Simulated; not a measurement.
Crystal: YbS.

```
Yb S
1.0
     0.00000    2.83850    2.83850
     2.83850    0.00000    2.83850
     2.83850    2.83850    0.00000
Yb S
1 1
Direct
  0.50000 0.50000 0.50000
  0.00000 0.00000 0.00000
```

| Item | Value |
| --- | --- |
| Program | unnamed code |
| Task | relaxation of cell and atoms |
| Functional | PBE |
| Dispersion | D3(BJ) |
| Potentials or basis | built-in PAW |
| Cutoff | 420 eV (not typed: the program's choice for these potentials) |
| k mesh | 8 × 8 × 8 |
| Occupations | fermi-dirac, width 0.05 eV |
| Spin | collinear spin, ferromagnetic start |
| Starting moments | [1.0, 0.0] μB |

At the start: volume 22.87 Å³/atom.

Question: How do energy, volume and symmetry change on relaxing?

Answer: It ends after 7 steps and the volume is 20.71 Å³/atom (-9.5 %); space group Fm-3m (No. 225, to 0.05 Å); moment 0.00 μB per cell.

The path:
```tsv
step	energy change (eV)	largest force (eV/Å)	volume (Å³)
1	0.0000	0.0000	45.74
2	-0.0607	0.0000	39.47
3	-0.0811	0.0000	41.77
4	-0.0818	0.0000	41.45
5	-0.0810	0.0000	41.45
6	-0.0810	0.0000	41.41
7	-0.0810	0.0000	41.41
```

Final structure:
```
Yb S
1.0
     0.00000    2.74595    2.74595
     2.74595    0.00000    2.74595
     2.74595    2.74595    0.00000
Yb S
1 1
Direct
  0.50000 0.50000 0.50000
  0.00000 0.00000 0.00000
```

Caveat: the plane-wave basis is chosen anew once the cell has moved, so the energies of steps on either side of that aren't comparable; without U or exact exchange the f levels are misplaced, which can shift volumes; pairwise dispersion overbinds metals, which lowers pressure and volume; the starting moments weren't kept.

Time and hardware: the PBE+D3(BJ) cell relaxation behind this (2 atoms in its input) took 11 s on 2 threads of Intel Xeon Platinum 8488C (Sapphire Rapids), with a peak memory of 0.4 GiB. Command: `dft run input.yaml --threads 2 --pin off --max-ram 5632MiB --backend cpu --events-out ev --progress --plain --runs-dir out`. The host was shared, and the program was a development build.
